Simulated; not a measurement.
# 97Mo nuclear quadrupole resonance in InMo3Se3

Cell: a Materials Project structure (computed, not necessarily an observed phase).

Space group P6_3/m (No. 176); a = 9.7507, c = 4.5161 Å, γ = 120.00°.

```csv
site,Wyckoff,site symmetry,x,y,z
In,2c,-6..,0.3333,0.6667,0.2500
Mo,6h,m..,0.1673,0.0189,0.2500
Se,6h,m..,0.0393,0.7082,0.2500
```

One atom of each set is listed.

All values are calculated (DFT, r2SCAN, plane waves and PAW, scalar-relativistic, 500 eV cutoff, Γ-centred 4×4×7 k-points, Fermi–Dirac smearing 0.05 eV), not measured.

97Mo: I = 5/2, Q = 255.0 mb (year-2017 value). Static lattice, zero field.

(1) At which frequencies do the 97Mo NQR lines lie?

(2) And for 95Mo (I = 5/2, Q = -22.00 mb) on Mo?

Answers

(1) For I = 5/2 and η = 0 the lines are 3|C_Q|/20 and twice that; η pulls their ratio below 2.

| site | atoms | V_zz (10²¹ V/m²) | C_Q (MHz) | η | line frequencies (MHz) |
| --- | --- | --- | --- | --- | --- |
| Mo | 6 | -6.73 | -41.5 | 0.65 | 8.62, 11.6 |

(2) C_Q scales with Q to 3.58 MHz, with lines at 0.744, 1.00 MHz.

The largest force is 0.6 eV/Å, so the atoms aren't at the calculated equilibrium and relaxing them would move these values. Without spin–orbit coupling (the program notes it for Mo) the gradients can shift by some per cent, and by up to a factor of two, as the program warns. With a gap of 0.5 eV on this mesh, the gradients can still move by some per cent as the k-mesh gets denser.

Time and hardware: the run behind this (14 atoms in its input) took 3.1 min (wall time) on one thread of Arm Neoverse V1. Command: `dft run input.yaml --threads 1 --pin off --max-ram 2560MiB --backend cpu --events-out ev --progress --plain --runs-dir out`. The host was shared with other jobs. The program was a development build.
